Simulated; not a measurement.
# SiC (Moissanite 3C) (F-43m): further runs

One crystal, SiC (Moissanite 3C), is run at these levels: PBEsol, PBE; tasks: band structure.

Everything below comes from runs of the program. Logs are shortened: lines on timing, memory, paths and dates and some standing lists are left out, and cuts for length are marked.

**What was measured.**

“Insight into the structural, elastic and electronic properties of a new orthorhombic 6O-SiC polytype”, 2020, pmc:7200658 quotes, for a bulk crystal of SiC: band gap 2.4 eV (indirect).

The runs below are set against these values where they give the same quantity.

## 1. The crystal as given

Symmetry: F-43m, No. 216, cubic system. Conventional cell: a = 4.358 Å, b = 4.358 Å, c = 4.358 Å, α = 90.00°, β = 90.00°, γ = 90.00°. Around Si (site symmetry -43m) lie 4 C at 1.89 Å. C (site symmetry -43m) has 4 Si at 1.89 Å as nearest neighbours.

## 2. Band structure, PBEsol

input.yaml reads:

```yaml
crystal:
  lattice:
    - [0.0, 2.179, 2.179]
    - [2.179, 0.0, 2.179]
    - [2.179, 2.179, 0.0]
  atoms:
    - { symbol: Si, position: [0.0, 0.0, 0.0] }
    - { symbol: C, position: [0.75, 0.75, 0.75] }
kpoints:
  mp_grid: { grid: [10, 10, 10] }
  band_path:
    path:
      - [0.0, 0.0, 0.0]
      - [0.5, 0.0, 0.5]
      - [0.5, 0.25, 0.75]
      - [0.375, 0.375, 0.75]
      - [0.0, 0.0, 0.0]
      - [0.5, 0.5, 0.5]
      - [0.625, 0.25, 0.625]
      - [0.5, 0.25, 0.75]
    npoints: 8
scf:
  occupations: { method: fermi_dirac, width: 0.05 }
hamiltonian:
  xc: pbesol
  pseudopotentials: { kind: all_electron, lapw: { basis_error: 0.001 } }
output:
  forces: true
  stress: true
  eigenvalues: true
```

Potentials or basis: all-electron LAPW, scalar-relativistic.

The run is started by

```
$ dft run input.yaml --threads 1 --pin off --max-ram 3072MiB --backend cpu --events-out ev --progress --plain --runs-dir out
```

Output:

```text
Warning: RAYON_NUM_THREADS=1 ignored (pool sized by the plan → 1); use --threads N
LAPW: plane waves up to 9.568 Å⁻¹, error target 1.0e-3 eV per atom; small_component_spin mean_spin; C in spheres of 0.885 Å, 6 of its electrons in bands, Dirac shells []; Si in spheres of 1.002 Å, 12 of its electrons in bands, Dirac shells [] (how accurate: hamiltonian.pseudopotentials.lapw.basis_error, Limitations)
Engine: dft, aarch64-unknown-linux-gnu
Pseudopotentials: kind: all_electron
Pseudopotential: Si, LAPW, valence charge 12, lapw/all_electron/scalar/gaussian/Si, Koelling and Harmon's equation, gaussian nucleus
Pseudopotential: C, LAPW, valence charge 6, lapw/all_electron/scalar/gaussian/C, Koelling and Harmon's equation, gaussian nucleus
Functional definition: PBEsol
  exchange = pbesol_x
  correlation = pbesol_c
Crystal: 2 atoms, lattice volume = 20.692 Å³
Basis set: ecut = 348.7848527996251 eV, 331 PW (Γ), exchange–correlation at level 2
Bands: 13, of which v1, the nominal top of the filled ones, is band 9 counted from 1 (8 counted from 0)
Symmetry: 24 space group operations
Space group: F-43m (ITA 216), of the structure as read, at distance tolerance 2.7e-5 Å
k-points: 47 of 1000 (time reversal used)
Non-local potential: Si, projectors of the file, none
Non-local potential: C, projectors of the file, none
Initial density: superposition of atomic densities (chi_scale 0.1, normalization cell, long waves kept (reshape's long-wave potential 0.00 eV rms))
Initial wavefunctions: plane waves of lowest kinetic energy (no species holds an atomic orbital)
Functional: x = pbesol(κ = 0.804, μ = 0.12345679012345678), c = pbesol(β = 0.046)
iter 1 solved again at ethr=2.63e-2 eV; its pass at ethr=1.00e-1 eV (dr2=4.73e0 eV) is discarded
SCF iter   1: F=—  HF=-8912.951074 eV  |F-HF|=—  |Δ(HF+E_count)|=         —  Δρ=1.39e-1  dr2=4.73e0  ethr=2.63e-2  ⟨swp⟩=2.0  Hψ=4297  notcnv=0
preconditioner: auto → none  [insulator: Δε(μ)=3.419 eV  Ē_g=14.778 eV  σ=0.050 eV  W_gap=1.00  n_scr=8 (ndim 8)  ℏωp=23.1 eV  f_vac=0.000  D(μ)=0.00/eV (n_scr^D=0)  ε∞_Penn≈3.4]
iter 2 solved again at ethr=1.01e-3 eV; its pass at ethr=2.63e-2 eV (dr2=1.83e-1 eV) is discarded
SCF iter   2: F=—  HF=-8911.218199 eV  |F-HF|=—  |Δ(HF+E_count)|=    1.73e0  Δρ=3.68e-2  dr2=1.83e-1  ethr=1.01e-3  ⟨swp⟩=2.0  Hψ=3246  notcnv=0
SCF iter   3: F=—  HF=-8911.111597 eV  |F-HF|=—  |Δ(HF+E_count)|=         —  Δρ=1.60e-2  dr2=3.23e-2  ethr=1.01e-3  ⟨swp⟩=3.0  Hψ=1886  notcnv=0
the basis was enlarged: its passes take 145.2 KiB over the memory plan, 1 of 1 planned eigensolver slots
SCF iter   4: F=—  HF=-8911.104302 eV  |F-HF|=—  |Δ(HF+E_count)|=   7.29e-3  Δρ=1.07e-3  dr2=1.62e-4  ethr=1.79e-4  ⟨swp⟩=2.0  Hψ=1652  notcnv=0
SCF iter   5: F=—  HF=-8911.104304 eV  |F-HF|=—  |Δ(HF+E_count)|=   1.48e-6  Δρ=1.61e-4  dr2=2.73e-6  ethr=8.98e-7  ⟨swp⟩=3.0  Hψ=1617  notcnv=0
SCF iter   6: F=—  HF=-8911.104306 eV  |F-HF|=—  |Δ(HF+E_count)|=   1.83e-6  Δρ=3.93e-5  dr2=1.97e-7  ethr=1.52e-8  ⟨swp⟩=3.0  Hψ=1592  notcnv=0
SCF iter   7: F=-8911.104306 eV  HF=-8911.104306 eV  |F-HF|=1.78e-10  |Δ(HF+E_count)|=   7.23e-8  Δρ=2.20e-6  dr2=4.29e-10  ethr=1.09e-9  ⟨swp⟩=3.0  Hψ=1582  notcnv=0
SCF 1 converged in 7 iterations: F = -8911.104306 eV  dr2 = 4.29e-10
NSCF: frozen V_eff on 57 k-points
SCF converged after 7 iterations
Free energy (F): -8911.104306 eV
Harris-Foulkes:  -8911.104306 eV  (|F-HF|=1.78e-10)
Internal energy: -8911.104306 eV  (E = F + TS)
E sigma→0 (E₀):  -8911.104306 eV
Entropy (-TS):   -0.000000 eV (-0.000 meV/atom)
Fermi energy:    11.340816 eV
--- Per-component energies (eV) ---
  E_band       = -1178.667698
  E_kinetic    = 8926.799368
  E_xc         = -698.179422
  E_electrostatic = -17139.724252  (all electrons and nuclei)
  E_smearing   = -0.000000  (= −TS)
  E_closure    = 0.000000  (closes the sum)
  E_atoms      = -8895.178231  (free atoms, spherical and without spin; not in F)
  Σ components = -8911.104306   (vs F -8911.104306, Δ=0.00e0)
  Basis errors (estimates in eV, not in F): energy 5.3e-4 per atom: plane waves 4.9e-4 (3.1e-4 summed), levels above the bands 9.0e-90, relativity 1.5e-8, radial functions 4.2e-5, core shells 1.2e-12; eigenvalues (radial functions only) 4.1e-6; not estimated: angular momenta, meshes, grids; target (lapw.basis_error) 1.0e-3; muffin-tin radii C 0.885 Å, Si 1.002 Å
--- Forces (eV/Å), atoms counted from 1 ---
  atom   1  Si    -0.00000000     0.00000000    -0.00000000
  atom   2  C      0.00000000    -0.00000000    -0.00000000
  max |Σ_I F_I| component: 4.63e-17 eV/Å
--- Stress (GPa, compression-positive) ---
       -0.231605       0.000000       0.000000
        0.000000      -0.231605       0.000000
        0.000000       0.000000      -0.231605
  P = ⅓ Tr σ = -0.2316 GPa (-2.316 kbar)
--- Band table (eV; the first three rows and the last of 47) ---
  k-point 0: bands = ["-251.5438", "-122.0254", "-78.3061", "-78.3061", "-78.3061", "-4.7226", "10.6994", "10.6994", "10.6994", "16.8788", "17.9384", "17.9384", "17.9384"]
  k-point 1: bands = ["-251.5438", "-122.0254", "-78.3062", "-78.3061", "-78.3061", "-4.5265", "9.6842", "10.5643", "10.5643", "17.1316", "18.1828", "18.1828", "18.2170"]
  k-point 2: bands = ["-251.5438", "-122.0254", "-78.3066", "-78.3061", "-78.3061", "-3.9465", "7.5540", "10.2551", "10.2551", "16.8338", "18.5409", "18.5409", "19.4112"]
  k-point 46: bands = ["-251.5438", "-122.0252", "-78.3073", "-78.3070", "-78.3067", "0.5582", "3.5393", "5.8484", "6.0698", "15.2961", "18.6601", "20.6545", "21.8048"]
```

Run time: 10 s. Hardware: 1 thread of Arm Neoverse V1, shared host; peak memory 0.28 GiB.

What came out:

* Free energy: -8911.1043 eV
* Pressure: -0.2 GPa
* Band gap on the k mesh: 1.24 eV, indirect (least direct gap 4.45 eV)
* Band gap along the path: 1.24 eV, indirect (least direct gap 4.45 eV)

Levels at the corners of the path, in eV from the valence-band top:
| point | band 6 | band 7 | band 8 | band 9 | band 10 | band 11 | band 12 | band 13 |
| --- | --- | --- | --- | --- | --- | --- | --- | --- |
| Γ | -15.42 | 0.00 | 0.00 | 0.00 | 6.18 | 7.24 | 7.24 | 7.24 |
| X | -10.36 | -7.84 | -3.21 | -3.21 | 1.24 | 4.20 | 13.94 | 13.94 |
| W | -10.12 | -7.04 | -5.05 | -4.75 | 5.12 | 9.37 | 9.41 | 9.63 |
| K | -10.35 | -7.30 | -5.61 | -2.61 | 3.00 | 7.67 | 11.77 | 12.37 |
| Γ | -15.42 | 0.00 | 0.00 | 0.00 | 6.18 | 7.24 | 7.24 | 7.24 |
| L | -11.82 | -8.60 | -1.06 | -1.06 | 5.37 | 7.14 | 7.14 | 9.92 |
| U | -10.35 | -7.30 | -5.61 | -2.61 | 3.00 | 7.67 | 11.77 | 12.37 |
| W | -10.12 | -7.04 | -5.05 | -4.75 | 5.12 | 9.37 | 9.41 | 9.63 |

## 3. Band structure, PBE

Changes to input.yaml since step 2:

```diff
@@ -20,3 +20,3 @@
       - [0.5, 0.25, 0.75]
-    npoints: 8
+    npoints: 12
 scf:
@@ -24,3 +24,3 @@
 hamiltonian:
-  xc: pbesol
+  xc: pbe
   pseudopotentials: { kind: all_electron, lapw: { basis_error: 0.001 } }
```

Potentials or basis: all-electron LAPW, scalar-relativistic.

The run is started by

```
$ dft run input.yaml --threads 1 --pin off --max-ram 3072MiB --backend cpu --events-out ev --progress --plain --runs-dir out
```

Wall time 11 s (1 thread of Arm Neoverse V1, shared host); peak memory 0.28 GiB.

The run converged. Its results:

| Quantity | Value |
| --- | --- |
| Free energy | -8929.5346 eV |
| Pressure | 3.3 GPa |
| Band gap on the k mesh | 1.36 eV, indirect (least direct gap 4.55 eV) |
| Band gap along the path | 1.36 eV, indirect (least direct gap 4.55 eV) |

Levels at the corners of the path, in eV from the valence-band top:
```
point  band 7  band 8  band 9  band 10  band 11  band 12
    Γ    0.00    0.00    0.00     6.22     7.30     7.30
    X   -7.80   -3.19   -3.19     1.36     4.32    14.02
    W   -7.03   -4.99   -4.69     5.21     9.44     9.45
    K   -7.27   -5.54   -2.60     3.11     7.77    11.84
    Γ    0.00    0.00    0.00     6.22     7.30     7.30
    L   -8.54   -1.05   -1.05     5.43     7.22     7.22
    U   -7.27   -5.54   -2.60     3.11     7.77    11.84
    W   -7.03   -4.99   -4.69     5.21     9.44     9.45
```

## 4. Comparison with measurements

Step 2. Measured gap of SiC: 2.4 eV (indirect; quoted in “Insight into the structural, elastic and electronic properties of a new orthorhombic 6O-SiC polytype”, 2020, pmc:7200658). This calculation gives 1.24 eV (-1.16 eV). The value is that of PBEsol, without temperature or zero-point motion. Semilocal functionals fall short of measured gaps as a rule.

Step 3. Against the measured gap of SiC, 2.4 eV (indirect; quoted in “Insight into the structural, elastic and electronic properties of a new orthorhombic 6O-SiC polytype”, 2020, pmc:7200658), the calculated 1.36 eV is off by -1.04 eV. The value is that of PBE, without temperature or zero-point motion. Semilocal functionals fall short of measured gaps as a rule.
